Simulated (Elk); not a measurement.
## MgSe under changes of volume

One of the cells (20.246 Å³/atom); the others are scaled copies at fixed shape and fractional positions:

```xyz
2
Lattice="0.0000 2.7255 2.7255 2.7255 0.0000 2.7255 2.7255 2.7255 0.0000" Properties=species:S:1:pos:R:3 pbc="T T T"
Se    2.7255    2.7255    2.7255
Mg    0.0000    0.0000    0.0000
```

| Property | Result |
| --- | --- |
| Program | Elk 11.2.3 (patched build) |
| Functional | LDA |
| Potentials or basis | APW+lo converged |
| rgkmax | 10 |
| k mesh | 8 × 8 × 8 |
| Occupations | fermi-dirac, width 0.05 eV |
| Spin | no spin polarisation |

```tsv
volume (Å³/atom)	energy over the lowest point (meV/atom)	gap on the mesh (eV)
19.031	?	?
19.436	0.00	1.73
19.841	0.33	1.70
20.246	4.06	1.66
20.651	10.83	1.63
21.056	20.35	1.60
21.461	32.33	1.57
```

Task: What does the run at 19.031 Å³/atom give?

Result: Energy over the lowest point 3.43 meV/atom; gap on the mesh 1.76 eV.

Worked out: A Birch-Murnaghan fit of order 3 (a polynomial in V^(-2/3)) to the other rows has its minimum at 19.60 Å³/atom with B0 = V·E''(V) = 69 GPa and B' = 4.2. It gives 3.45 meV/atom at 19.031 Å³/atom, against the run's 3.43. A straight line through the other rows of the gap, of slope -1.63 eV per unit of ln V, extrapolates to 1.76 eV, against the run's 1.76.

Energies are extrapolated to zero smearing.

A mesh can miss the band edges. Spin-orbit coupling on Se is left out.

Cost: 7 timed runs behind this (LDA equation of state; inputs of 2 atoms) took 20 to 23 s of wall time each (median 21 s), on 4 threads of Arm Neoverse V1. Launch command: `OMP_NUM_THREADS=4 elk`. The hosts were shared with other jobs, which can slow a run.
